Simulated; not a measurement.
## Debugging a calculation of C

The input below was meant for crystalline C, with r2SCAN, plane waves and PAW.

```yaml
crystal:
  lattice:
    - [1.22804797, -2.12706182, 0.0]
    - [1.22804797, 2.12706182, 0.0]
    - [0.0, 0.0, 7.17326776]
  atoms:
    - { symbol: C, position: [0.0415481142, 0.872067854, 0.7616914972] }
    - { symbol: C, position: [0.5611972282, 0.3666555425, 0.2396040473] }
    - { symbol: C, position: [0.975212007, 0.1077966099, 0.2598391235] }
    - { symbol: C, position: [0.4831163794, 0.6214574256, 0.7394209038] }
basis:
  ecutwfc: 500
kpoints:
  mp_grid: { grid: [12, 12, 4] }
hamiltonian:
  xc: r2scan
scf:
  occupations: { method: gaussian, width: 0.1 }
output:
  forces: true
  stress: true
  eigenvalues: true
relax:
  adjacent_minimum: "off"
  f_tol: 0.005
  max_steps: 2
  cell: { stress_tol: 0.05 }
```

Command:

```bash
dft run input.yaml --threads 1 --pin off --max-ram 2560MiB --backend cpu --events-out ev --progress --plain --runs-dir out
```

The program printed (HF is the Harris–Foulkes energy, dr2 the density residual in eV):

```text
Space group: P1 (ITA 1), of the structure as read, at distance tolerance 3.3e-5 Å
k-points: 292 of 576 (time reversal used)
PAW frozen core: C, regenerated for the run's functional (the file was generated under x = pbe(κ = 0.804, μ = 0.2195), c = pbe(β = 0.0667))
Initial density: superposition of atomic densities, corrected by the library's trained network
SCF iter   1: HF=-1003.507837 eV  Δρ=9.89e-3  dr2=2.56e-2  dr2_τ=9.59e-1
SCF iter   2: HF=-1003.554172 eV  Δρ=1.80e-3  dr2=1.14e-3  dr2_τ=1.33e-4
SCF iter   3: HF=-1003.554052 eV  Δρ=7.48e-4  dr2=5.43e-4  dr2_τ=2.45e-5
SCF iter   4: HF=-1003.553913 eV  Δρ=3.85e-4  dr2=5.47e-5  dr2_τ=3.19e-6
   ...
SCF 1 converged in 7 iterations: F = -1003.553913 eV  dr2 = 1.52e-8
relax step   1: F+E_penalty+E_count = -1003.55391263 eV  Δ(F+E_penalty+E_count) = +0.000e0 eV  max|allowed force component| = 1.376e1 eV/Å  Δτ_max = 0.0000 Å  P = +20.631 GPa  Ω = 37.475 Å³  (7 SCF iters, dr2 threshold 1.00e-7 eV, accepted)
Crystal: 4 atoms, lattice volume = 39.141 Å³
Basis set: ecut = 500 eV, 997 PW (Γ), exchange–correlation on 72×72×216 points (64 copies of the dense FFT grid, shifted against one another)
Initial density: handed on by an earlier stage of this run
SCF iter   8: HF=-1005.845622 eV  Δρ=4.24e-6  dr2=2.39e-9  dr2_τ=3.46e-10
SCF iter   9: HF=-1005.845622 eV  Δρ=1.05e-6  dr2=2.17e-10  dr2_τ=3.01e-11
SCF iter  10: F=-1005.845622 eV  HF=-1005.845622 eV  Δρ=2.75e-7  dr2=2.62e-11  dr2_τ=7.33e-12
SCF 2 converged in 10 iterations: F = -1005.845622 eV  dr2 = 2.62e-11
relax step   2: F+E_penalty+E_count = -1005.84562228 eV  Δ(F+E_penalty+E_count) = -2.292e0 eV  max|allowed force component| = 5.808e0 eV/Å  Δτ_max = 0.1207 Å  P = -10.040 GPa  Ω = 39.141 Å³  energy of the carried Pulay correction = -5.262e-4 eV  (10 SCF iters, accepted)
Step failed. What follows is not a result of the run: it is the report of the last solve that finished, which converged after 10 SCF iterations.
Free energy (F): -1005.845622 eV
E sigma→0 (E₀):  -1005.845622 eV
Entropy (-TS):   -0.000001 eV (-0.000 meV/atom)
Fermi energy:    5.844361 eV
--- Forces (eV/Å), atoms counted from 1 ---
  atom   1  C      5.80712061    -1.54512298     0.60302227
  atom   2  C      4.53242375    -0.42921756    -0.70482535
  atom   3  C     -4.53174513     0.42787138     0.70650436
  atom   4  C     -5.80779831     1.54643124    -0.60471632
--- Stress (GPa, compression-positive) ---
       -2.885914     -22.848230      -0.102592
      -22.848230     -27.238377       0.216167
       -0.102592       0.216167      -0.145253
  P = ⅓ Tr σ = -10.0898 GPa (-100.898 kbar)
```

Question: Why did this happen?

Answer: The fault is a relaxation cut at too few steps. Forces or stress still stood over their tolerances at the last step allowed. The cure is more steps.

Mended input, as a difference:

```diff
 relax:
-  max_steps: 2
+  max_steps: 100
```

The mended run converges, with a gap on the mesh of 0.54 eV, a pressure of -0.01 GPa.

The mended run took 5.5 min on 1 thread of Intel(R) Xeon(R) 6975P-C (Granite Rapids), on a shared host, peak memory 0.61 GiB.